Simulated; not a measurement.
input.yaml

```yaml
crystal:
  lattice:
    - [1.5136910389, 0.8739299288, 5.3198764622]
    - [-1.5136910389, 0.8739299288, 5.3198764622]
    - [0.0, -1.7478598576, 5.3198764622]
  atoms:
    - { symbol: Na, position: [0.5, 0.5, 0.5] }
    - { symbol: Ni, position: [0.0, 0.0, 0.0], spin: 1.56 }
    - { symbol: O, position: [0.2674925784, 0.2674925784, 0.2674925784], spin: -0.24 }
    - { symbol: O, position: [0.7325074216, 0.7325074216, 0.7325074216], spin: -0.24 }
basis:
  ecutwfc: 420
kpoints:
  mp_grid: { grid: [18, 18, 18] }
  band_path:
    path:
      - [[0.0, 0.0, 0.0], [0.5, 0.5, 0.5], [0.81534219, 0.18465781, 0.5]]
      - [[0.5, -0.18465781, 0.18465781], [0.5, 0.0, 0.0], [0.0, 0.0, 0.0], [0.34232891, -0.34232891, 0.0]]
      - [[0.65767109, 0.0, 0.34232891], [0.5, 0.0, 0.5], [0.0, 0.0, 0.0]]
    npoints: 14
hamiltonian:
  xc: pbe
  hubbard: { sites: [{ species: Ni, l: d, u_eff: 6.2 }] }
scf:
  occupations: { method: gaussian, width: 0.1 }
  n_extra_bands: 10
output:
  forces: true
  stress: true
  eigenvalues: true
  populations: true
  dos: { projected: true, de: 0.02, nscf_kmesh: { grid: [27, 27, 27] } }
  bader: true
  write_density: true
  write_potential: true
  elf: true
  volumetric_format: npy
magnetization:
  spin_polarized: true
checkpoint:
  read: start.run
  write: ck
  compress: false
  write_wavefunctions: false
  write_every: 100000
```

Launched with
```bash
dft run input.yaml --threads 1 --pin off --max-ram 2560MiB --backend cpu --events-out ev --progress --plain --runs-dir out
```

All numbers below come from an electronic-structure code, DFT PBE+U, scalar-relativistic, plane waves, PAW.

From the run's log, abridged (iterations and final results):

```
SCF iter   1: F=—  HF=-8458.297965 eV  |F-HF|=—  |Δ(HF+E_count)|=         —  Δρ=3.49e-7 (↑3.49e-7 ↓2.70e-7) dr2=1.81e-10  dr2_m=5.78e-12  M=1.000 μB ∫|m|=1.981 μB  β_m=0.30  ethr=2.25e-8  ⟨swp⟩=3.0  Hψ=237766  notcnv=0
spin=Collinear: Kerker preconditioning applied to the charge; magnetization (m = ρ↑ − ρ↓) channel mixes plain (no charge-response kernel on spin).
SCF iter   2: F=-8458.297965 eV  HF=-8458.297965 eV  |F-HF|=1.82e-11  |Δ(HF+E_count)|=   2.81e-9  Δρ=1.49e-7 (↑1.49e-7 ↓1.43e-7) dr2=3.12e-11  dr2_m=2.23e-12  M=1.000 μB ∫|m|=1.981 μB  ethr=1.00e-12  ⟨swp⟩=9.1  Hψ=206273  notcnv=0
SCF 1 converged in 2 iterations: F = -8458.297965 eV  dr2 = 3.12e-11
Symmetry: 4 space group operations
k-points: 1550 of 5832
Initial wavefunctions: those read from a saved state, or passed on in memory by an earlier step or the calling program
SCF iter   1: F=—  HF=-8458.297965 eV  |F-HF|=—  |Δ(HF+E_count)|=         —  Δρ=1.49e-7 (↑1.49e-7 ↓1.43e-7) dr2=3.12e-11  dr2_m=2.23e-12  M=1.000 μB ∫|m|=1.981 μB  ethr=1.00e-12  ⟨swp⟩=1.0  Hψ=445964  notcnv=0
spin=Collinear: Kerker preconditioning applied to the charge; magnetization (m = ρ↑ − ρ↓) channel mixes plain (no charge-response kernel on spin).
SCF iter   2: F=-8458.297965 eV  HF=-8458.297965 eV  |F-HF|=1.16e-10  |Δ(HF+E_count)|=  2.55e-11  Δρ=3.23e-7 (↑3.23e-7 ↓2.98e-7) dr2=1.12e-10  dr2_m=6.00e-13  M=1.000 μB ∫|m|=1.981 μB  ethr=1.00e-12  ⟨swp⟩=1.0  Hψ=297574  notcnv=0
SCF 2 converged in 2 iterations: F = -8458.297965 eV  dr2 = 1.12e-10
SCF converged after 2 iterations
Magnetization: 1.0000 μB (20.0000 up, 19.0000 down)
Absolute magnetization: 1.9798 μB (∫|ρ↑−ρ↓|, with the PAW one-centre terms)
Spin contamination: 0.4155 ħ² per cell (⟨S²⟩ above its minimum at these occupations)
Per-site moments (μB) at R_I (Å): [(0.00371170, 0.98001172), (1.41631963, 0.84125551), (-0.22209391, 0.84125551), (-0.22209391, 0.84125551)]
Free energy (F): -8458.297965 eV
Harris-Foulkes:  -8458.297965 eV  (|F-HF|=1.82e-11)
Internal energy: -8458.285405 eV  (E = F + TS)
E sigma→0 (E₀):  -8458.291685 eV
Entropy (-TS):   -0.012559 eV (-3.140 meV/atom)
Fermi energy:    7.985991 eV
--- Per-component energies (eV) ---
  E_band       = -637.214089
  E_kinetic    = 743.600865
  E_local      = -6349.258849  (includes V_loc(G=0)·N_el)
  E_nonlocal   = 847.558074
  E_hartree    = 2558.338072
  E_xc         = -269.491955
  E_vxc        = -345.216955  (∫ρ·V_xc dr)
  E_hubbard    = 1.483645  (on-site DFT+U / exact-exchange correction)
  E_vhub       = -22.487264  (the Hubbard potential's part of the band-sum identity)
  E_paw        = -2205.061638  (= ΣΔE_a)
  E_vpaw       = -628.091894  (= ΣTr[D̂ρ^β])
  E_aug_tail   = 0.005685  (compensation charges beyond the density's cutoff)
  E_ewald      = -3785.459306
  E_smearing   = -0.012559  (= −TS)
--- Forces (eV/Å), atoms counted from 1 ---
  atom   1  Na     0.00000000     0.00000000     0.00000000
  atom   2  Ni     0.00000000     0.00000000     0.00000000
  atom   3  O      0.00000000     0.00000000     0.00260015
  atom   4  O      0.00000000     0.00000000    -0.00260015
--- Stress (GPa, compression-positive) ---
       -0.032255       0.000000       0.000000
        0.000000      -0.032255       0.000000
        0.000000       0.000000       0.049749
  P = ⅓ Tr σ = -0.0049 GPa (-0.049 kbar)
--- Band table (eV; the first three rows and the last of 1160) ---
  k-point 0 ↑: bands = ["-96.0740", "-56.4769", "-56.4769", "-56.3105", "-41.8051", "-13.7747", "-13.6542", "-13.6542", "-9.7671", "-8.3171", "1.6630", "1.6630", "1.7466", "3.2366", "3.2366", "5.4387", "7.1701", "7.3343", "7.3343", "8.5391", "8.5391", "12.1518", "16.1452", "18.1063", "24.4585", "24.4585", "26.2873", "26.3722", "26.3722", "26.5533"]
  k-point 1 ↑: bands = ["-96.0740", "-56.4774", "-56.4771", "-56.3105", "-41.8044", "-13.7719", "-13.6621", "-13.6556", "-9.7370", "-8.3228", "1.6715", "1.6791", "1.7827", "3.2145", "3.2291", "5.4239", "7.1868", "7.2047", "7.3174", "8.4335", "8.5234", "12.3193", "16.2768", "18.1388", "24.0812", "24.5287", "25.3089", "26.3738", "26.5367", "27.1655"]
  k-point 2 ↑: bands = ["-96.0738", "-56.4789", "-56.4774", "-56.3103", "-41.8026", "-13.7641", "-13.6848", "-13.6598", "-9.6499", "-8.3385", "1.6931", "1.7245", "1.8914", "3.1465", "3.2111", "5.3725", "6.8910", "7.2409", "7.2613", "8.1299", "8.4847", "12.7678", "16.6302", "18.2352", "23.2488", "24.2653", "24.7258", "26.3759", "26.4716", "27.6588"]
  k-point 579 ↓: bands = ["-94.2079", "-54.6098", "-54.6098", "-54.5788", "-41.8008", "-13.7962", "-13.6498", "-13.6498", "-9.8661", "-8.9018", "2.4695", "3.6414", "3.6414", "5.8040", "5.8052", "5.8052", "6.1849", "6.8269", "6.8269", "11.7253", "11.7253", "14.2672", "14.4910", "18.1715", "23.9178", "24.5240", "24.5240", "27.8933", "27.8933", "28.1233"]
Occupation matrices written to <dir>
--- Löwdin populations: 4 sites ---
  site symbol q [e]    m [muB]
     0     Na      8.2755     0.0158
     1     Ni     16.7532     1.4481
     2      O      6.9060    -0.2389
     3      O      6.9060    -0.2389
  spilling = 0.004083 (of n_electrons = 39.000000)
--- Bader charges: 4 sites ---
  site symbol charge [e]  shift [e]    m [muB]
     0     Na      0.8475     0.0006     0.0071
     1     Ni      1.2974     0.0063     1.4647
     2      O     -1.0725     0.0029    -0.2359
     3      O     -1.0724     0.0029    -0.2359
  estimated error of the sums over rays = 5.9e-4 e
```

Self-consistency was reached.

Time: 6 min on 1 thread of Arm Neoverse V1 (shared host), peak memory 2.4 GiB.

The run starts from the saved density of an earlier one, so iterations and time are fewer than from atoms.

The state reached may not be the lowest one. The cell holds one magnetic atom, so it can only be ferromagnetic; an antiferromagnetic order may lie lower.